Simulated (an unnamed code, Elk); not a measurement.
# Deep levels in YbO

```
Yb O
1.0
     0.00000    2.43000    2.43000
     2.43000    0.00000    2.43000
     2.43000    2.43000    0.00000
Yb O
1 1
Direct
  0.00000 0.00000 0.00000
  0.50000 0.50000 0.50000
```

Atom numbers follow the list: Yb1, O2.

The cell comes from COD entry 9008772, which wasn't checked; take it as a given geometry.

Where the f shell is localised, expect the real compound to differ from this run without U.

Method: DFT, PBE, all-electron APW+lo, Dirac cores, scalar-relativistic bands in Elk 11.2.3 with local patches.

Sampling and basis: a Γ-centred 10×10×10 k mesh, Fermi–Dirac smearing of 0.0816 eV, R·Kmax = 8 on the mean sphere radius, lmax = 10, no spin polarisation; the unnamed code's LAPW agrees with Elk's plain run of this crystal in finding no gap (where the two part, Elk's levels and gaps are left out).

Levels are Kohn–Sham eigenvalues in eV below the Fermi level. Cores are solved by the Dirac equation on point nuclei, without Breit or QED terms; the bands are scalar-relativistic. These are initial-state values: measured binding energies are usually larger (except deep s levels of the heaviest atoms), while splittings and shifts carry over better.

Yb1 (sphere radius 2.57 bohr, 68.11 e inside): 1s 61167.0, 2s 10355.1, 2p1/2 9875.7, 2p3/2 8828.5, 3s 2332.5, 3p1/2 2121.2, 3p3/2 1898.93, 3d3/2 1539.82, 3d5/2 1491.27, 4s 457.18, 4p1/2 371.70, 4p3/2 321.34, 4d3/2 180.88, 4d5/2 171.71

**Question.** List the core levels of O2.

**Answer.** 1s 507.62.

**Question.** What are the spin–orbit splittings of the core shells of Yb1?

**Answer.** 2p 1047.2 eV, 3p 222.3 eV, 3d 48.5 eV, 4p 50.4 eV, 4d 9.2 eV.

Shifts from these values (positive: deeper below the Fermi level) under changes of the run:

```
               change  Yb1 1s (eV)  Yb1 4d5/2 (eV)  O2 1s (eV)
volume scaled by 0.97        +0.01           +0.02       +0.04
    functional revPBE        +1.64           +0.02           ?
volume scaled by 1.03        -0.01           -0.02       -0.04
       functional LDA            ?           -0.38       -4.01
```

**Question.** Fill in "O2 1s (eV)" for the row "functional revPBE".

**Answer.** +0.37.

**Question.** Fill in "Yb1 1s (eV)" for the row "functional LDA".

**Answer.** -53.95.

Wall time of the runs with 2 atoms in the input: unnamed code, 47 s. They ran on one thread of AMD EPYC 9R45 (Zen 5) or Arm Neoverse V1 (where recorded). Each time covers all that its run computed. Some hosts were shared, so the times are rough. The unnamed code was a development build.
